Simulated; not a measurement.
# SnS (Pnma): phonon calculation by linear response in Python

Aim: a phonon calculation by linear response, for SnS (Pnma), run from a script.

Program: an electronic-structure code through its Python package. Level of theory: DFT PBE, plane waves, PAW. These are calculated values, not measurements.

**What was measured.**

“Linear dichroism of the optical properties of SnS and SnSe van der Waals crystals”, 2024, arxiv:2409.17412 reports, for a bulk crystal of SnS at 20 K: band gap 1.16 eV (indirect).

The runs below are set against these values where they give the same quantity.

**1. Starting point**

Symmetry: Pnma, No. 62, orthorhombic system. The conventional cell has a = 11.200 Å, b = 3.987 Å, c = 4.334 Å, α = 90.00°, β = 90.00°, γ = 90.00°. Around Sn (site symmetry m) lie 3 S at 2.63 to 2.67 Å. S (site symmetry m) is surrounded by 3 Sn at 2.63 to 2.67 Å.

No structure file is read: the coordinates are typed or built in the script.

**2. Script**

Contents of sns_dfpt.py:

```python
from pathlib import Path

import dft as az
import numpy as np

FUNCTIONAL = 'pbe'
CUTOFF = 550
MESH = (2, 6, 6)

vectors = np.array([
    [11.2, 0.0, 0.0],
    [0.0, 3.987, 0.0],
    [0.0, 0.0, 4.334],
])
cell = (
    az.Lattice.of(vectors)
    .atom('Sn', (0.1194, 0.25, 0.1198))
    .atom('Sn', (0.3806, 0.75, 0.6198))
    .atom('Sn', (0.6194, 0.25, 0.3802))
    .atom('Sn', (0.8806, 0.75, 0.8802))
    .atom('S', (0.8508, 0.25, 0.4793))
    .atom('S', (0.6492, 0.75, 0.9793))
    .atom('S', (0.3508, 0.25, 0.0207))
    .atom('S', (0.1492, 0.75, 0.5207))
)

job = (
    cell.calculation()
    .functional(FUNCTIONAL)
    .pseudopotentials('paw')
    .basis(CUTOFF)
    .occupations(az.OccupationsMethod.FIXED)
    .kpoints(*MESH)
    .phonons('dfpt', points=[(0, 0, 0), (0.5, 0.5, 0.5)])
)
result = job.run(threads=1, runs_dir='runs')
ph = result.phonons

for q in ph.qpoints:
    print('q =', np.round(q.q_frac, 3), '1/cm:', ' '.join(f'{w:.1f}' for w in q.omega_inv_cm))
```

**3. The calls as engine input**

The engine receives this input:

```yaml
crystal:
  lattice:
    - [11.2, 0.0, 0.0]
    - [0.0, 3.987, 0.0]
    - [0.0, 0.0, 4.334]
  atoms:
    - { symbol: Sn, position: [0.1194, 0.25, 0.1198] }
    - { symbol: Sn, position: [0.3806, 0.75, 0.6198] }
    - { symbol: Sn, position: [0.6194, 0.25, 0.3802] }
    - { symbol: Sn, position: [0.8806, 0.75, 0.8802] }
    - { symbol: S, position: [0.8508, 0.25, 0.4793] }
    - { symbol: S, position: [0.6492, 0.75, 0.9793] }
    - { symbol: S, position: [0.3508, 0.25, 0.0207] }
    - { symbol: S, position: [0.1492, 0.75, 0.5207] }
basis:
  ecutwfc: 550.0
kpoints:
  mp_grid:
    grid: [2, 6, 6]
hamiltonian:
  xc: pbe
  pseudopotentials:
    kind: paw
scf:
  occupations:
    method: fixed
phonons:
  method: dfpt
  qpoints:
    - [0.0, 0.0, 0.0]
    - [0.5, 0.5, 0.5]
```

**4. Running it**

Started as:

```bash
python sns_dfpt.py
```

Standard output:

```text
q = [0. 0. 0.] 1/cm: -0.0 -0.0 -0.0 40.1 47.1 56.7 62.2 67.0 68.6 82.6 90.1 91.7 153.6 169.5 183.0 193.8 195.3 196.7 208.6 218.8 223.6 226.1 226.2 285.8
q = [0.5 0.5 0.5] 1/cm: 61.0 61.0 61.0 61.0 73.6 73.6 73.6 73.6 96.7 96.7 96.7 96.7 163.1 163.1 163.1 163.1 213.9 213.9 213.9 213.9 229.8 229.8 229.8 229.8
```

It took 15 min on 1 thread of Arm Neoverse V1, shared host; peak memory 1.6 GiB.

Lines on the test bed's own set-up are left out of the output.

**5. The run's own record**

The report of the run holds:

```tsv
item	value
SCF cycles in all	9
k-points solved	32
plane waves	5685
bands	48
valence electrons	80
free energy (eV)	-27708.66611
Fermi level (eV)	8.234
lowest empty less highest filled level on the mesh, by band count (eV)	0.841
```

**6. Phonon frequencies**

Frequencies in cm⁻¹ (negative: imaginary):

| q | frequencies |
| --- | --- |
| 0.000 0.000 0.000 | 0 0 0 40 47 57 62 67 69 83 90 92 154 170 183 194 195 197 209 219 224 226 226 286 |
| 0.500 0.500 0.500 | 61 61 61 61 74 74 74 74 97 97 97 97 163 163 163 163 214 214 214 214 230 230 230 230 |

**7. Summary of results**

```
                       quantity                                value
                    free energy  -27708.6661 eV (-3463.5833 eV/atom)
                gap on the mesh                              0.84 eV
              highest frequency                             286 cm⁻¹
imaginary modes at these points                                 none
```

What this shows: The long-range field of a polar crystal is left out, so longitudinal optical modes near Γ lie too low. No mode at these points is imaginary. The highest lies at 286 cm⁻¹ (8.6 THz). On the mesh the gap is 0.84 eV; the true edges may lie between its points. Against the measured gap of SnS, 1.16 eV (indirect; 20 K; “Linear dichroism of the optical properties of SnS and SnSe van der Waals crystals”, 2024, arxiv:2409.17412), the calculated 0.84 eV is off by -27.5 %. 4 values of this kind are on record (1.09 to 1.28 eV); this one was drawn at random among those near their median. Semilocal functionals underestimate gaps, which is the main cause of such a shortfall; excitons and temperature, left out, lower measured gaps and so can't explain it. The cell isn't relaxed first, so the values belong to this volume. No non-analytic term is added, so at the zone centre the longitudinal optical modes of a polar crystal aren't split off. The structure is taken as given; imaginary modes can come from an unrelaxed or unstable start.
